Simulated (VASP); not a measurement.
# LiBr: 2 changes to a working input (band structure)

LiBr, Fm-3m (no. 225), 2 atoms in the cell. LDA; PAW potentials Br, Li_sv (LDA set).

This input works:

INCAR.step1:
```
SYSTEM = LiBr
ALGO     = Normal         ! electronic algorithm
EDIFF    = 1E-6           ! SCF threshold, eV
EFERMI   = MIDGAP       
ENCUT    = 580            ! plane-wave cutoff, eV
GGA      = CA             ! functional
GGA_COMPAT= .FALSE.      
ISMEAR   = 0              ! smearing method
LASPH    = .TRUE.         ! aspherical terms in the spheres
LCHARG   = .TRUE.         ! write CHGCAR
LREAL    = .FALSE.        ! projectors in reciprocal space
LWAVE    = .FALSE.        ! write WAVECAR
NBANDS   = 17             ! bands
NELM     = 120            ! most SCF steps
PREC     = Accurate       ! precision mode
SIGMA    = 0.03           ! smearing width, eV
```

INCAR.step2, as INCAR.step1 but for:
```
- LCHARG = .TRUE.
+ ICHARG = 11
+ LCHARG = .FALSE.
```

KPOINTS.step1:
```
Automatic mesh
0
Gamma
  6 6 6
  0 0 0
```

KPOINTS.step2:
```
path GXWKGLUWLK,UX
12
line-mode
reciprocal
 0.0000000000  0.0000000000  0.0000000000  G
 0.5000000000  0.0000000000  0.5000000000  X

 0.5000000000  0.0000000000  0.5000000000  X
 0.5000000000  0.2500000000  0.7500000000  W

 0.5000000000  0.2500000000  0.7500000000  W
 0.3750000000  0.3750000000  0.7500000000  K

 0.3750000000  0.3750000000  0.7500000000  K
 0.0000000000  0.0000000000  0.0000000000  G

 0.0000000000  0.0000000000  0.0000000000  G
 0.5000000000  0.5000000000  0.5000000000  L

 0.5000000000  0.5000000000  0.5000000000  L
 0.6250000000  0.2500000000  0.6250000000  U

 0.6250000000  0.2500000000  0.6250000000  U
 0.5000000000  0.2500000000  0.7500000000  W

 0.5000000000  0.2500000000  0.7500000000  W
 0.5000000000  0.5000000000  0.5000000000  L

 0.5000000000  0.5000000000  0.5000000000  L
 0.3750000000  0.3750000000  0.7500000000  K

 0.6250000000  0.2500000000  0.6250000000  U
 0.5000000000  0.0000000000  0.5000000000  X
```

POSCAR:
```
LiBr
1.0
    0.0000000000      2.7506500000      2.7506500000
    2.7506500000      0.0000000000      2.7506500000
    2.7506500000      2.7506500000      0.0000000000
Br Li
1 1
Direct
    0.5000000000      0.5000000000      0.5000000000
    0.0000000000      0.0000000000      0.0000000000
```

Commands (each step's output is kept before the next begins):
```
cat potpaw_LDA.64/Br/POTCAR potpaw_LDA.64/Li_sv/POTCAR > POTCAR
cp INCAR.step1 INCAR
cp KPOINTS.step1 KPOINTS
mpirun -np 1 vasp_std > vasp.out
cp INCAR.step2 INCAR
cp KPOINTS.step2 KPOINTS
mpirun -np 1 vasp_std > vasp.out
```

Change A:

```
(step 2)
- ISMEAR = 0
+ ISMEAR = -5
```

Change B:

```
(all steps)
- ISMEAR = 0
- SIGMA = 0.03
+ ISMEAR = 1
+ SIGMA = 1.0
```

How does each of the changed runs end?

## Answer

- A: The run ends normally, and stays near the working input's results: band energies at the path's corners within 0.02 eV; gap on the path within 0.01 eV.
- B: The run ends normally, and stays near the working input's results: band energies at the path's corners within 0.02 eV; gap on the path within 0.01 eV.

Wall times with 2 atoms in the input: LDA band structure (3 runs), 30 to 37 s each; LDA relaxation, 21 min. They ran on one MPI rank of Intel Xeon Platinum 8488C (Sapphire Rapids). This isn't a like-for-like benchmark. The hosts were shared with other jobs.
